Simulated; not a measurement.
## YPd$_{3}$ under strains and displacements

All numbers below come from DFT PBEsol, scalar-relativistic, plane waves, PAW.

Cutoff 420 eV; k points 10×10×10 on the computed 4-atom cell (Γ-centred); Gaussian smearing, width 0.10 eV; no spin polarisation.

Reference cell:

```xyz
4
Lattice="4.0680 0.0000 0.0000 0.0000 4.0680 0.0000 0.0000 0.0000 4.0680" Properties=species:S:1:pos:R:3 pbc="T T T"
Y     0.0000    0.0000    0.0000
Pd    0.0000    2.0340    2.0340
Pd    2.0340    0.0000    2.0340
Pd    2.0340    2.0340    0.0000
```

Each variant moves atoms of this cell by the vectors given, if any (Å), and then applies a symmetric strain (tensor components, Cartesian axes). The reference cell isn't relaxed at this level. Energies are per atom at zero smearing, counted from the lowest variant. Pressure is positive in compression.

1. strain (xx yy zz yz xz xy, %) 2.36 2.36 2.36 0.00 0.00 0.00
2. strain (xx yy zz yz xz xy, %) -2.99 -2.99 -2.99 0.00 0.00 0.00
3. no strain; moves: Pd2 (0.001, -0.033, -0.031)
4. strain (xx yy zz yz xz xy, %) -2.61 -2.61 -2.61 0.00 0.00 0.00

```csv
variant,ΔE (meV/atom),P (GPa),largest force (eV/Å),gap on mesh (eV),space group
1,40.8,-9.41,0.00,0,Pm-3m
2,54.8,14.90,0.00,0,Pm-3m
3,?,?,?,?,?
4,39.2,12.41,0.00,0,Pm-3m
```

Problem. Give the withheld rows.

Solution.
```json
{"variant": "3", "ΔE (meV/atom)": "0.0", "P (GPa)": "-1.10", "largest force (eV/Å)": "0.30", "gap on mesh (eV)": "0", "space group": "P1"}
```

Run times: 4 timed runs behind this (PBEsol single point; inputs of 4 atoms) took 6.1 to 94 s of wall time each, on one thread (processor not recorded). The program was a development build.
